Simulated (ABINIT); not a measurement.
# NbRu (C2/m) in ABINIT: optical spectrum with PBEsol

Aim: the optical spectrum of NbRu with PBEsol.

Everything below comes from runs of ABINIT 10.8.3 (patched build). Logs are shortened: lines on timing, memory, paths and dates and some standing lists are left out, and cuts for length are marked. The log counts tension as positive stress, the text compression.

## (1) The crystal as given

The structure is monoclinic, space group C2/m (No. 12). The conventional cell has a = 4.658 Å, b = 3.274 Å, c = 4.237 Å, α = 90.00°, β = 90.20°, γ = 90.00°. Ru (site symmetry 2/m) is surrounded by 4 Nb at 2.68 Å and 4 Ru at 2.85 Å. Nb (site symmetry 2/m) has 4 Ru at 2.68 Å and 4 Nb at 2.85 Å as nearest neighbours.

The cell comes from a database or a generator and needn't be the stable form of this composition.

## (2) Optical spectrum, PBEsol

File run.abi:

```
# Datasets
ndtset 3

# Pseudopotentials
pp_dirpath "./"
pseudos "Ru.upf, Nb.upf"

# Structure
acell 3*1.0
rprim
     4.4010460088    -3.0937178818     0.0000000000
     4.4010460088     3.0937178818     0.0000000000
    -0.0273756481     0.0000000000     8.0069340348
ntypat 2
znucl 44 41
natom 2
typat 1 2
chkprim 0
chksymtnons 0
tolsym 1.0e-6
xred
            1/2            1/2            1/2
            0.0            0.0            0.0

# Plane-wave basis
ecut 38.0

# k points
ngkpt 14 14 8
nshiftk 1
shiftk 0.0 0.0 0.0
istwfk *1

# Exchange and correlation
ixc -116133

# Bands and occupations
occopt 6
tsmear 0.1 eV

# SCF cycle
nstep 80

# Output
iomode 3
prteig 0
prtebands 0

# Dataset 1: ground state
nband1 19
tolvrs1 1.0e-12
prtden1 1
prtwf1 0
kptopt1 1

# Dataset 2: empty bands at fixed density
iscf2 -3
getden2 1
nband2 24
nbdbuf2 4
tolwfr2 1.0e-12
nstep2 120
prtden2 0
kptopt2 1

# Dataset 3: wave functions and velocity matrix elements in the full zone
optdriver3 8
wfk_task3 "wfk_optics_fullbz"
getwfk3 2
nband3 20
kptopt3 1
prtevk3 1
inclvkb3 2
```

File optic.abi:

```
&FILES
 ddkfile_1 = 'runo_DS3_1_EVK.nc',
 ddkfile_2 = 'runo_DS3_2_EVK.nc',
 ddkfile_3 = 'runo_DS3_3_EVK.nc',
 wfkfile = 'runo_DS3_WFK.nc'
/
&PARAMETERS
 broadening = 0.005512,
 domega = 0.002,
 maxomega = 0.8,
 scissor = 0.000000,
 tolerance = 0.002
/
&COMPUTATIONS
 num_lin_comp = 3,
 lin_comp = 11,22,33,
 num_nonlin_comp = 0
/
```

Potentials or basis: PseudoDojo NC SR PBEsol v0.4.1 standard.

Command:

```sh
$ mpirun --bind-to none -np 4 abinit run.abi > log 2>&1
$ optic optic.abi > optic.log 2>&1
```

run.abo:

```text
.Version 10.8.3 of ABINIT
 DATASET    1 : space group C2/m (# 12); Bravais mC (1-face-center monocl.)
================================================================================
 Values of the parameters that define the memory need for DATASET  1.
     intxc =       0    ionmov =       0      iscf =       7    lmnmax =       6
     lnmax =       6     mgfft =      48  mpssoang =       3    mqgrid =    3001
     natom =       2  nloc_mem =       1    nspden =       1   nspinor =       1
    nsppol =       1      nsym =       4    n1xccc =    2501    ntypat =       2
    occopt =       6   xclevel =       2
       mpw =        2465          nfft =       43200          nkpt =         429
================================================================================
================================================================================
[... 13 lines left out ...]
 DATASET    3 : space group C2/m (# 12); Bravais mC (1-face-center monocl.)
================================================================================
 Values of the parameters that define the memory need for DATASET  3.
     intxc =       0    ionmov =       0      iscf =       7    lmnmax =       6
     lnmax =       6     mgfft =      48  mpssoang =       3    mqgrid =    3001
     natom =       2  nloc_mem =       1    nspden =       1   nspinor =       1
    nsppol =       1      nsym =       4    n1xccc =    2501    ntypat =       2
    occopt =       6   xclevel =       2
       mpw =        2465          nfft =       43200          nkpt =         429
================================================================================
================================================================================

--------------------------------------------------------------------------------
------------- Echo of variables that govern the present computation ------------
--------------------------------------------------------------------------------
 -outvars: echo values of preprocessed input variables --------
            acell      1.0000000000E+00  1.0000000000E+00  1.0000000000E+00 Bohr
              amu      1.01070000E+02  9.29063800E+01
          chkprim           0
      chksymtnons           0
             ecut      3.80000000E+01 Hartree
           getden1          0
           getden2          1
           getden3          0
           getwfk1          0
           getwfk2          0
           getwfk3          2
             iscf1          7
             iscf2         -3
             iscf3          7
                       outvar_i_n : Printing only first  50 k-points.
              ixc     -116133
           jdtset        1    2    3
                       outvar_i_n : Printing only first  50 k-points.
         kptrlatt       14    0    0      0   14    0      0    0    8
          kptrlen      6.40558467E+01
            natom           2
            nband1         19
            nband2         24
            nband3         20
           nbdbuf1          0
           nbdbuf2          4
           nbdbuf3          0
           ndtset           3
            ngfft          30      30      48
             nkpt         429
            nstep1         80
            nstep2        120
            nstep3         80
             nsym           4
           ntypat           2
                       prtocc : prtvol=0, do not print more k-points.
                       prtocc : prtvol=0, do not print more k-points.
                       prtocc : prtvol=0, do not print more k-points.
           occopt           6
        optdriver1          0
        optdriver2          0
        optdriver3          8
           prtden1          1
           prtden2          0
           prtden3          1
        prtebands           0
           prteig           0
           prtevk1          0
           prtevk2          0
           prtevk3          1
            prtwf1          0
            prtwf2          1
            prtwf3          1
            rprim      4.4010460088E+00 -3.0937178818E+00  0.0000000000E+00
                       4.4010460088E+00  3.0937178818E+00  0.0000000000E+00
                      -2.7375648100E-02  0.0000000000E+00  8.0069340348E+00
          spgroup          12
           tolsym      1.00000000E-06
           tolvrs1     1.00000000E-12
           tolvrs2     0.00000000E+00
           tolvrs3     0.00000000E+00
[... 213 lines left out ...]

================================================================================

--- !BeginCycle
iteration_state: {dtset: 2, }
solver: {iscf: -3, nstep: 120, nline: 4, wfoptalg: 0, }
tolerances: {tolwfr: 1.00E-12, }
...

     iter   Etot(hartree)      deltaE(h)  residm     vres2
 Non-SCF case, kpt    1 (  0.00000  0.00000  0.00000), residuals and eigenvalues=
  4.21E-13  4.76E-13  1.48E-13  1.81E-13  2.30E-13  5.34E-13  3.00E-13  2.38E-13
  7.40E-14  1.21E-13  1.16E-13  2.89E-13  1.68E-13  5.28E-13  4.54E-13  4.77E-13
  4.32E-13  5.77E-13  3.76E-13  8.66E-13  3.77E-12  3.65E-08  7.14E-06  1.12E-05
 -2.0973E+00 -1.4477E+00 -9.9857E-01 -9.9139E-01 -9.8455E-01 -5.7104E-01
 -5.5103E-01 -5.4395E-01  3.1200E-01  3.8037E-01  4.4148E-01  4.7973E-01
  5.1195E-01  5.4877E-01  5.6247E-01  5.9747E-01  6.6472E-01  6.7360E-01
  6.8155E-01  7.5597E-01  9.8827E-01  1.0217E+00  1.1205E+00  1.1208E+00
 prteigrs : prtvol=0 or 1, do not print more k-points.

--- !ResultsGS
iteration_state: {dtset: 2, }
comment   : Summary of ground state results
lattice_vectors:
- [  4.4010460,  -3.0937179,   0.0000000, ]
- [  4.4010460,   3.0937179,   0.0000000, ]
- [ -0.0273756,   0.0000000,   8.0069340, ]
lattice_lengths: [   5.37962,    5.37962,    8.00698, ]
lattice_angles: [ 90.160,  90.160,  70.211, ] # degrees, (23, 13, 12)
lattice_volume:   2.1803834E+02
convergence: {deltae:  0.000E+00, res2:  0.000E+00, residm:  9.997E-13, diffor:  0.000E+00, }
etotal    :  -1.63278112E+02
entropy   :   0.00000000E+00
fermie    :   5.71418871E-01
cartesian_stress_tensor: null
pressure_GPa: null
xred      :
- [  5.0000E-01,   5.0000E-01,   5.0000E-01, Ru]
- [  0.0000E+00,   0.0000E+00,   0.0000E+00, Nb]
cartesian_forces: null
force_length_stats: {min: null, max: null, mean: null, }
...

 Integrated electronic density in atomic spheres:
 ------------------------------------------------
 Atom  Sphere_radius  Integrated_density
    1        2.00000         12.86276557
    2        2.00000          9.40768744
================================================================================

 ----iterations are completed or convergence reached----

 Mean square residual over all n,k,spin=   43.695E-14; max=  99.973E-14
 reduced coordinates (array xred) for    2 atoms
       0.500000000000      0.500000000000      0.500000000000
       0.000000000000      0.000000000000      0.000000000000

 cartesian coordinates (angstrom) at end:
    1      2.32168996586339     0.00000000000000     2.11854350877264
    2      0.00000000000000     0.00000000000000     0.00000000000000
 length scales=  1.000000000000  1.000000000000  1.000000000000 bohr
              =  0.529177210544  0.529177210544  0.529177210544 angstroms
 Eigenvalues (hartree) for nkpt= 429  k points:
 kpt#   1, nband= 24, wtk=  0.00064, kpt=  0.0000  0.0000  0.0000 (reduced coord)
  -2.09726   -1.44773   -0.99857   -0.99139   -0.98455   -0.57104   -0.55103   -0.54395
   0.31200    0.38037    0.44148    0.47973    0.51195    0.54877    0.56247    0.59747
   0.66472    0.67360    0.68155    0.75597    0.98827    1.02167    1.12054    1.12079
      occupation numbers for kpt#   1
   2.00000    2.00000    2.00000    2.00000    2.00000    2.00000    2.00000    2.00000
   2.00000    2.00000    2.00000    2.00000    2.00000    2.00000    2.00308    0.00000
   0.00000    0.00000    0.00000    0.00000    0.00000    0.00000    0.00000    0.00000
 prteigrs : prtvol=0 or 1, do not print more k-points.

--- !EnergyTerms
iteration_state     : {dtset: 2, }
comment             : Components of total free energy in Hartree
kinetic             :  5.06434226703448E+01
hartree             :  2.39769717775240E+01
xc                  : -2.99342362128038E+01
Ewald energy        : -1.27650058321025E+02
psp_core            :  4.77636815722022E+00
local_psp           : -1.00505596951960E+02
non_local_psp       :  1.54150438849896E+01
internal            : -1.63278084995710E+02
'-kT*entropy'       : -2.73705607432497E-05
total_energy        : -1.63278112366271E+02
...

--- !EnergyTermsDC
iteration_state     : {dtset: 2, }
comment             : '"Double-counting" decomposition of free energy'
band_energy         : -1.03311313418238E+01
Ewald energy        : -1.27650058321025E+02
psp_core            :  4.77636815722022E+00
xc_dc               : -3.00732632637330E+01
internal            : -1.63278084769362E+02
'-kT*entropy'       : -2.73705607432497E-05
total_energy_dc     : -1.63278112139922E+02
...

================================================================================
== DATASET  3 ==================================================================

--- !DatasetInfo
iteration_state: {dtset: 3, }
dimensions: {natom: 2, nkpt: 429, mband: 20, nsppol: 1, nspinor: 1, nspden: 1, mpw: 2465, }
cutoff_energies: {ecut:  38.0, pawecutdg:  -1.0, }
electrons: {nelect:   2.90000000E+01, charge:   0.00000000E+00, occopt:   6.00000000E+00, tsmear:   3.67493222E-03, }
meta: {optdriver: 8, wfk_task: 7, }
...

 mkfilename : getwfk/=0, take file _WFK from output of DATASET   2.

--------------------------------------------------------------------------------

 Computation of velocity matrix elements (DDK)

 Parameters extracted from the Abinit header:
    ecut:     38.0
    nkpt:    1568
    mband:   24
    nsppol:  1
    nspinor: 1
    useylm:  0
    inclvkb: 2
    bmin: 1, bmax: 24
    Computing diagonal and off-diagonal matrix elements
    Between band index bmin: 1, bmax: 24

== END DATASET(S) ==============================================================
================================================================================

 -outvars: echo values of variables after computation  --------
            acell      1.0000000000E+00  1.0000000000E+00  1.0000000000E+00 Bohr
           etotal1    -1.6327811214E+02
           etotal2    -1.6327811214E+02
           etotal3     0.0000000000E+00
            fcart1    -0.0000000000E+00 -0.0000000000E+00 -0.0000000000E+00
                      -0.0000000000E+00 -0.0000000000E+00 -0.0000000000E+00
            fcart3     0.0000000000E+00  0.0000000000E+00  0.0000000000E+00
                       0.0000000000E+00  0.0000000000E+00  0.0000000000E+00
            rprim      4.4010460088E+00 -3.0937178818E+00  0.0000000000E+00
                       4.4010460088E+00  3.0937178818E+00  0.0000000000E+00
                      -2.7375648100E-02  0.0000000000E+00  8.0069340348E+00
           strten1     3.6417271380E-04  3.3218253356E-04  3.7765359934E-04
                       0.0000000000E+00 -7.6160474236E-06  0.0000000000E+00
           strten3     0.0000000000E+00  0.0000000000E+00  0.0000000000E+00
                       0.0000000000E+00  0.0000000000E+00  0.0000000000E+00
           xangst      2.3216899659E+00  5.3244502504E-17  2.1185435088E+00
                       0.0000000000E+00  0.0000000000E+00  0.0000000000E+00
             xred      5.0000000000E-01  5.0000000000E-01  5.0000000000E-01
                       0.0000000000E+00  0.0000000000E+00  0.0000000000E+00
 Calculation completed.
```

Wall time 3.5 min (4 MPI ranks of Intel Xeon 6975P-C (Granite Rapids), shared host); peak memory 2.3 GiB.

Results:

| Item | Value |
| --- | --- |
| Free energy | -4443.0238 eV |
| Pressure | -10.5 GPa |
| Band gap on the k mesh | none (metal or under the smearing width) |

Dielectric function (mean over the directions given):
| energy (eV) | real part | imaginary part |
| --- | --- | --- |
| 0.33 | 83.14 | 57.68 |
| 0.76 | 32.02 | 54.22 |
| 1.31 | 12.90 | 39.68 |
| 1.74 | 7.54 | 31.80 |
| 2.29 | 3.84 | 26.16 |
| 2.83 | 3.19 | 22.38 |
| 3.27 | 0.13 | 20.70 |
| 3.81 | -2.72 | 19.78 |
| 4.25 | -4.83 | 17.60 |
| 4.79 | -6.60 | 13.21 |
| 5.33 | -6.96 | 10.57 |
| 5.77 | -6.97 | 7.92 |
| 6.31 | -5.98 | 5.80 |
| 6.75 | -5.00 | 4.44 |
| 7.29 | -4.21 | 3.55 |
| 7.84 | -3.75 | 2.78 |
| 8.27 | -3.00 | 1.95 |
| 8.82 | -2.05 | 1.37 |
| 9.36 | -1.17 | 1.23 |
| 9.80 | -0.50 | 1.30 |
| 10.34 | 0.33 | 1.51 |
| 10.78 | 0.24 | 2.33 |
| 11.32 | 0.09 | 2.39 |
| 11.86 | -0.09 | 2.35 |
| 12.30 | -0.28 | 2.11 |
| 12.84 | -0.18 | 2.33 |
| 13.28 | -0.30 | 2.19 |
| 13.82 | -0.31 | 1.93 |
| 14.37 | -0.23 | 2.06 |
| 14.80 | -0.23 | 1.81 |
| 15.35 | 0.06 | 1.99 |
| 15.89 | -0.23 | 2.34 |
| 16.33 | -0.46 | 2.15 |
| 16.87 | -0.87 | 2.08 |
| 17.31 | -0.95 | 1.93 |
| 17.85 | -1.34 | 1.53 |
| 18.39 | -1.30 | 0.98 |
| 18.83 | -1.21 | 0.67 |
| 19.38 | -0.93 | 0.30 |
| 19.92 | -0.64 | 0.16 |

Caveat: the intraband (Drude) term is left out; spectra need much finer meshes, so this one isn't converged; independent-particle spectra lack excitons.
